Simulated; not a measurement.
# Sr3V2O8: gradients and densities at the nuclei

What field gradients would nuclear probes meet in Sr3V2O8? The gradients are computed first, then checked by further runs. The cell is a computed entry of the Materials Project. Planned: a single point, then r2SCAN.

Method: DFT, PBE, plane-wave PAW, default files, scalar-relativistic, as far as a step names no other.

### Step 1. Starting point

It takes space group R-3m (No. 166, trigonal). Conventional cell: a = 5.620 Å, b = 5.620 Å, c = 20.166 Å, α = 90.00°, β = 90.00°, γ = 120.00°. Sr (site symmetry 3m) has 4 O at 2.42 to 2.59 Å as nearest neighbours. Sr (site symmetry -3m) has 6 O at 2.61 Å as nearest neighbours. V (site symmetry 3m) has 4 O at 1.70 to 1.72 Å as nearest neighbours. O (site symmetry m) is surrounded by 1 V at 1.72 Å. Around O (site symmetry 3m) lie 1 V at 1.70 Å and 1 Sr at 2.42 Å.

Structure file:

```xyz
13
Lattice="2.8098 1.6222 6.7220 -2.8098 1.6222 6.7220 0.0000 -3.2444 6.7220" Properties=species:S:1:pos:R:3 pbc="T T T"
Sr    0.0000    0.0000   16.0956
Sr    0.0000    0.0000    4.0704
Sr    0.0000    0.0000    0.0000
V     0.0000    0.0000   11.9775
V     0.0000    0.0000    8.1885
O     1.4028   -0.8099   11.3964
O    -1.4028   -0.8099   11.3964
O     0.0000    1.6198   11.3964
O    -1.4028    0.8099    8.7696
O     1.4028    0.8099    8.7696
O     0.0000    0.0000    6.4860
O     0.0000    0.0000   13.6801
O     0.0000   -1.6198    8.7696
```

### Step 2. Gradients at the starting positions

Input file input.yaml:

```yaml
crystal:
  lattice:
    - [2.8097642409, 1.6222181408, 6.7220071036]
    - [-2.8097642409, 1.6222181408, 6.7220071036]
    - [0.0, -3.2444362817, 6.7220071036]
  atoms:
    - { symbol: Sr, position: [0.79815518, 0.79815518, 0.79815518] }
    - { symbol: Sr, position: [0.20184482, 0.20184482, 0.20184482] }
    - { symbol: Sr, position: [0.0, 0.0, 0.0] }
    - { symbol: V, position: [0.5939438, 0.5939438, 0.5939438] }
    - { symbol: V, position: [0.4060562, 0.4060562, 0.4060562] }
    - { symbol: O, position: [0.73155248, 0.23228685, 0.73155248] }
    - { symbol: O, position: [0.23228685, 0.73155248, 0.73155248] }
    - { symbol: O, position: [0.73155248, 0.73155248, 0.23228685] }
    - { symbol: O, position: [0.26844752, 0.76771315, 0.26844752] }
    - { symbol: O, position: [0.76771315, 0.26844752, 0.26844752] }
    - { symbol: O, position: [0.3216285, 0.3216285, 0.3216285] }
    - { symbol: O, position: [0.6783715, 0.6783715, 0.6783715] }
    - { symbol: O, position: [0.26844752, 0.26844752, 0.76771315] }
kpoints:
  mp_grid: { grid: [5, 5, 5] }
scf:
  occupations: { method: fermi_dirac, width: 0.02 }
hamiltonian:
  xc: pbe
  pseudopotentials: { kind: paw }
output:
  forces: true
  stress: true
  populations: true
  efg:
    quadrupole_moments_barn: { Sr: 0.305, V: -0.052, O: -0.02558 }
    contact_densities: true
```

Run with:

```
$ dft run input.yaml --threads 1 --pin off --max-ram 2560MiB --backend cpu --events-out ev --progress --plain --runs-dir out
```

The log of the run:

```text
Warning: RAYON_NUM_THREADS=1 ignored (pool sized by the plan → 1); use --threads N
Sr: output.efg is read without spin–orbit coupling, which moves field gradients at and beside such atoms by some per cent and up to a factor of two; PAW files take it under magnetization.noncollinear and magnetization.spin_orbit
Engine: dft, aarch64-unknown-linux-gnu
Pseudopotentials: kind: paw
Pseudopotential: Sr, paw, valence charge 10, recommended cutoff 420 eV (normal), Sr.paw
Pseudopotential: V, paw, valence charge 13, recommended cutoff 420 eV (normal), V.paw
Pseudopotential: O, paw, valence charge 6, recommended cutoff 420 eV (normal), O.paw
Functional definition: PBE
  parameter kappa = 0.804
  parameter beta = 0.06672455060314922
  exchange = pbe_x(kappa = kappa, mu = beta*pi^2/3)
  correlation = pbe_c(beta = beta)
Crystal: 13 atoms, lattice volume = 183.835 Å³
Basis set: ecut = 420 eV, 3611 PW (Γ), exchange–correlation on 100×100×100 points (8 copies of the dense FFT grid, shifted against one another)
Bands: 65, of which v1, the nominal top of the filled ones, is band 52 counted from 1 (51 counted from 0)
Symmetry: 12 space group operations
Space group: R-3m (ITA 166), of the structure as read, at distance tolerance 5.7e-5 Å
k-points: 19 of 125
Non-local potential: Sr, projectors of the file, l = 0: 3, l = 1: 2, l = 2: 2
Non-local potential: V, projectors of the file, l = 0: 3, l = 1: 2, l = 2: 3, l = 3: 1
Non-local potential: O, projectors of the file, l = 0: 2, l = 1: 2, l = 2: 1
PAW form: soft (Blöchl's): semilocal exchange-correlation on the pseudo side does not see the compensation charge
PAW one-centre angular grid: Sr, 110 points (default); XC on 64 Gauss nodes
PAW one-centre angular grid: V, 590 points (default); XC on 64 Gauss nodes
PAW one-centre angular grid: O, 110 points (default); XC on 64 Gauss nodes
Initial density: superposition of atomic densities (neutral atoms: chi_scale 0, normalization atom), corrected by the library's trained network
Initial wavefunctions: pseudopotential atomic-orbital guess
Functional: x = pbe(κ = 0.804, μ = 0.2195149727645171), c = pbe(β = 0.06672455060314922)
SCF iter   1: F=—  HF=-21014.574612 eV  |F-HF|=—  |Δ(HF+E_count)|=         —  Δρ=1.35e-3  dr2=2.42e-3  ethr=1.77e-3  ⟨swp⟩=8.7  Hψ=5900  notcnv=0  defer=7
preconditioner: auto → Resta (q_TF=auto, 2.481 Å⁻¹)  ε∞=4.9  [insulator: Δε(μ)=3.669 eV  Ē_g=12.624 eV  σ=0.020 eV  W_gap=1.00  n_scr=46 (ndim 8)  ℏωp=24.8 eV  f_vac=0.000  D(μ)=0.00/eV (n_scr^D=0)  ε∞_Penn≈4.9]
SCF iter   2: F=—  HF=-21014.577962 eV  |F-HF|=—  |Δ(HF+E_count)|=   3.35e-3  Δρ=6.41e-4  dr2=4.61e-4  ethr=2.33e-6  ⟨swp⟩=2.7  Hψ=2600  notcnv=0  defer=162
SCF iter   3: F=—  HF=-21014.578695 eV  |F-HF|=—  |Δ(HF+E_count)|=   7.33e-4  Δρ=2.13e-4  dr2=7.01e-5  ethr=4.43e-7  ⟨swp⟩=2.0  Hψ=1502  notcnv=0  defer=162
SCF iter   4: F=—  HF=-21014.579097 eV  |F-HF|=—  |Δ(HF+E_count)|=   4.02e-4  Δρ=5.08e-5  dr2=5.14e-6  ethr=6.74e-8  ⟨swp⟩=2.7  Hψ=1921  notcnv=0  defer=162
SCF iter   5: F=—  HF=-21014.579098 eV  |F-HF|=—  |Δ(HF+E_count)|=   7.63e-7  Δρ=1.99e-5  dr2=6.55e-7  ethr=4.94e-9  ⟨swp⟩=2.0  Hψ=1946  notcnv=0  defer=162
SCF iter   6: F=-21014.579098 eV  HF=-21014.579098 eV  |F-HF|=1.62e-8  |Δ(HF+E_count)|=   2.54e-7  Δρ=5.87e-6  dr2=6.06e-8  ethr=9.62e-11  ⟨swp⟩=12.2  Hψ=6430  notcnv=0
SCF 1 converged in 6 iterations: F = -21014.579098 eV  dr2 = 6.06e-8
SCF converged after 6 iterations
Free energy (F): -21014.579098 eV
Harris-Foulkes:  -21014.579098 eV  (|F-HF|=1.62e-8)
Internal energy: -21014.579098 eV  (E = F + TS)
E sigma→0 (E₀):  -21014.579098 eV
Fermi energy:    8.610876 eV
--- Per-component energies (eV) ---
  E_band       = -782.806018
  E_kinetic    = 2813.147412
  E_local      = -7710.509915  (includes V_loc(G=0)·N_el)
  E_nonlocal   = 887.676266
  E_hartree    = 2798.033274
  E_xc         = -1375.945774
  E_vxc        = -1575.951665  (∫ρ·V_xc dr)
  E_paw        = -11567.370121  (= ΣΔE_a)
  E_vpaw       = -793.256449  (= ΣTr[D̂ρ^β])
  E_aug_tail   = 0.019990  (compensation charges beyond the density's cutoff)
  E_ewald      = -6859.630229
  E_smearing   = -0.000000  (= −TS)
  E_closure    = 0.000000  (closes the sum)
  Σ components = -21014.579098   (vs F -21014.579098, Δ=0.00e0)
--- Forces (eV/Å), atoms counted from 1 ---
  atom   1  Sr     0.00000000     0.00000000    -0.04963430
  atom   2  Sr     0.00000000    -0.00000000     0.04963430
  atom   3  Sr     0.00000000     0.00000000     0.00000000
  atom   4  V      0.00000000    -0.00000000     0.09639875
  atom   5  V      0.00000000     0.00000000    -0.09639875
  atom   6  O      0.02514202    -0.01451575    -0.00383691
  atom   7  O     -0.02514202    -0.01451575    -0.00383691
  atom   8  O      0.00000000     0.02903151    -0.00383691
  atom   9  O     -0.02514202     0.01451575     0.00383691
  atom  10  O      0.02514202     0.01451575     0.00383691
  atom  11  O      0.00000000    -0.00000000     0.03403006
  atom  12  O      0.00000000     0.00000000    -0.03403006
  atom  13  O      0.00000000    -0.02903151     0.00383691
  max |Σ_I F_I| component: 6.94e-18 eV/Å
--- Stress (GPa, compression-positive) ---
        2.210140       0.000000      -0.000000
        0.000000       2.210140       0.000000
        0.000000       0.000000       1.546549
  P = ⅓ Tr σ = 1.9889 GPa (19.889 kbar)
--- PAW observables at the nuclei: V_zz in 10²¹ V/m², potentials from the cell's mean, atoms counted from 1 ---
  atom   1  Sr V_zz =    -9.772698   η = 0.0000   by run symmetry: allowed   C_q = -72.0723 MHz
            electrostatic potential = -5509.680294 V   contact ρ = 401061.765267 e/Å³
  atom   2  Sr V_zz =    -9.772698   η = 0.0000   by run symmetry: allowed   C_q = -72.0723 MHz
            electrostatic potential = -5509.680294 V   contact ρ = 401061.765267 e/Å³
  atom   3  Sr V_zz =   -11.768737   η = 0.0000   by run symmetry: allowed   C_q = -86.7929 MHz
            electrostatic potential = -5509.653939 V   contact ρ = 401060.919836 e/Å³
  atom   4  V  V_zz =    -0.816377   η = 0.0000   by run symmetry: allowed   C_q = +1.0265 MHz
            electrostatic potential = -2689.410993 V   contact ρ = 66021.927455 e/Å³
  atom   5  V  V_zz =    -0.816377   η = 0.0000   by run symmetry: allowed   C_q = +1.0265 MHz
            electrostatic potential = -2689.410993 V   contact ρ = 66021.927455 e/Å³
  atom   6  O  V_zz =    -1.802583   η = 0.1713   by run symmetry: allowed   C_q = +1.1149 MHz
            electrostatic potential = -623.806607 V   contact ρ = 2158.441517 e/Å³
  atom   7  O  V_zz =    -1.802583   η = 0.1713   by run symmetry: allowed   C_q = +1.1149 MHz
            electrostatic potential = -623.806607 V   contact ρ = 2158.441517 e/Å³
  atom   8  O  V_zz =    -1.802583   η = 0.1713   by run symmetry: allowed   C_q = +1.1149 MHz
            electrostatic potential = -623.806607 V   contact ρ = 2158.441517 e/Å³
  atom   9  O  V_zz =    -1.802583   η = 0.1713   by run symmetry: allowed   C_q = +1.1149 MHz
            electrostatic potential = -623.806607 V   contact ρ = 2158.441517 e/Å³
  atom  10  O  V_zz =    -1.802583   η = 0.1713   by run symmetry: allowed   C_q = +1.1149 MHz
            electrostatic potential = -623.806607 V   contact ρ = 2158.441517 e/Å³
  atom  11  O  V_zz =    +0.755070   η = 0.0000   by run symmetry: allowed   C_q = -0.4670 MHz
            electrostatic potential = -623.910207 V   contact ρ = 2158.858661 e/Å³
  atom  12  O  V_zz =    +0.755070   η = 0.0000   by run symmetry: allowed   C_q = -0.4670 MHz
            electrostatic potential = -623.910207 V   contact ρ = 2158.858661 e/Å³
  atom  13  O  V_zz =    -1.802583   η = 0.1713   by run symmetry: allowed   C_q = +1.1149 MHz
            electrostatic potential = -623.806607 V   contact ρ = 2158.441517 e/Å³
--- Band table (eV; the first three rows and the last of 19) ---
  k-point 0: bands = ["-56.4885", "-56.4882", "-30.4631", "-30.4631", "-30.4628", "-30.4628", "-30.4444", "-30.4381", "-25.4774", "-25.3930", "-25.3846", "-9.8499", "-9.6498", "-9.1662", "-9.0935", "-9.0935", "-8.9479", "-8.9091", "-8.9091", "-7.6050", "-7.6050", "-7.4892", "-7.4892", "-7.1698", "-7.1698", "-7.1626", "-7.0803", "-6.6794", "3.5267", "3.8516", "3.8516", "3.8690", "3.9775", "4.0136", "4.0136", "4.3413", "4.3413", "4.5090", "4.5394", "4.5394", "5.0015", "5.0015", "5.0324", "5.5098", "5.5098", "5.7933", "6.3297", "6.3297", "6.4594", "6.4594", "6.5078", "6.7675", "10.6912", "10.6912", "10.7014", "10.7014", "11.8534", "12.3240", "12.3970", "12.3970", "12.5255", "12.5255", "12.5899", "13.7769", "13.7769"]
  k-point 1: bands = ["-56.4885", "-56.4882", "-30.4634", "-30.4630", "-30.4629", "-30.4627", "-30.4443", "-30.4383", "-25.4698", "-25.3997", "-25.3848", "-9.8174", "-9.6905", "-9.2824", "-9.1325", "-9.0462", "-9.0151", "-8.9184", "-8.8558", "-7.5582", "-7.5495", "-7.4493", "-7.4461", "-7.1943", "-7.1930", "-7.1210", "-7.0435", "-6.6908", "3.4521", "3.6079", "3.7823", "3.8479", "3.8685", "4.0476", "4.2181", "4.3244", "4.4103", "4.5213", "4.5726", "4.7122", "4.9606", "5.0077", "5.1205", "5.4626", "5.5586", "5.7977", "6.1818", "6.3621", "6.3850", "6.4186", "6.4908", "6.6102", "10.6089", "10.7286", "10.7716", "10.8262", "12.0558", "12.1565", "12.2770", "12.3088", "12.5349", "12.5427", "12.7386", "13.8405", "13.9222"]
  k-point 2: bands = ["-56.4885", "-56.4883", "-30.4638", "-30.4630", "-30.4629", "-30.4626", "-30.4439", "-30.4385", "-25.4527", "-25.4154", "-25.3853", "-9.8417", "-9.6266", "-9.4214", "-9.1872", "-9.1407", "-8.9581", "-8.9377", "-8.8724", "-7.4864", "-7.4321", "-7.3901", "-7.3417", "-7.2601", "-7.2304", "-7.0530", "-7.0002", "-6.7163", "3.3727", "3.4420", "3.7198", "3.7688", "3.8932", "4.0122", "4.0327", "4.3583", "4.3687", "4.5068", "4.6637", "4.8622", "5.1627", "5.1961", "5.3425", "5.3892", "5.6676", "5.7391", "5.8003", "6.2355", "6.2670", "6.4092", "6.4872", "6.5507", "10.4420", "10.8255", "10.8907", "11.0088", "11.8281", "11.9863", "12.1065", "12.2057", "12.4610", "12.5280", "13.7785", "14.0200", "14.2594"]
  k-point 18: bands = ["-56.4884", "-56.4883", "-30.4636", "-30.4635", "-30.4625", "-30.4624", "-30.4431", "-30.4394", "-25.4677", "-25.4001", "-25.3865", "-9.8689", "-9.7969", "-9.2194", "-9.1423", "-8.9696", "-8.9656", "-8.9078", "-8.8010", "-7.5965", "-7.5564", "-7.3690", "-7.3419", "-7.2549", "-7.2444", "-7.1409", "-6.9487", "-6.9032", "3.4514", "3.6686", "3.8306", "3.9290", "3.9899", "4.0484", "4.1221", "4.1761", "4.1977", "4.5397", "4.5561", "4.7799", "4.9691", "4.9714", "5.0597", "5.3463", "5.4930", "5.8906", "6.2732", "6.3753", "6.3795", "6.5604", "6.6483", "6.7689", "10.6061", "10.6995", "10.7493", "10.7963", "11.8741", "11.9206", "12.2045", "12.3196", "12.4530", "12.6161", "13.3970", "13.8672", "13.9643"]
--- Löwdin populations: 13 sites ---
  site symbol       q [e]
     0     Sr      8.2780
     1     Sr      8.2780
     2     Sr      8.2599
     3      V     11.7411
     4      V     11.7411
     5      O      6.8682
     6      O      6.8682
     7      O      6.8682
     8      O      6.8682
     9      O      6.8682
    10      O      6.8202
    11      O      6.8202
    12      O      6.8682
  spilling = 0.008198 (of n_electrons = 104.000000)
```

Run time: 18 s. Hardware: 1 thread of Arm Neoverse V2, shared host; peak memory 0.58 GiB.

At the end: gap on the mesh 3.67 eV, largest force 0.096 eV/Å, pressure 2.0 GPa.

Like atoms gathered into sites:

| site | atoms | first shell | V_zz (10²¹ V/m²) | η | C_Q (MHz) |
| --- | --- | --- | --- | --- | --- |
| Sr1 | 1, 2 | 10 O at 2.42–2.87 Å | -9.77 | 0.00 | -72.1 (⁸⁷Sr) |
| Sr3 | 3 | 6 O at 2.61 Å | -11.77 | 0.00 | -86.8 (⁸⁷Sr) |
| V | 4, 5 | 4 O at 1.70–1.72 Å | -0.82 | 0.00 | 1.03 (⁵¹V) |
| O6 | 6, 7, 8, 9, … | 1 V at 1.72 Å; also 4 Sr at 2.59–2.87 Å | -1.80 | 0.17 | 1.11 (¹⁷O) |
| O11 | 11, 12 | 1 V at 1.70 Å; also 1 Sr at 2.42 Å | 0.76 | 0.00 | -0.467 (¹⁷O) |

V_zz is the principal component of the electric field gradient with the largest magnitude, η = (V_xx − V_yy)/V_zz and C_Q = eQV_zz/h. Nuclear quadrupole moments: year-2017 set (Pyykkö).

Direction of the V_zz axis (Cartesian unit vector):

| site | atom | x | y | z |
| --- | --- | --- | --- | --- |
| Sr1 | 1 | 0.00 | 0.00 | 1.00 |
| Sr3 | 3 | 0.00 | 0.00 | 1.00 |
| V | 4 | 0.00 | 0.00 | 1.00 |
| O6 | 6 | 0.47 | -0.27 | 0.84 |
| O11 | 11 | 0.00 | 0.00 | 1.00 |

(Part 1 of 2 ends here.)
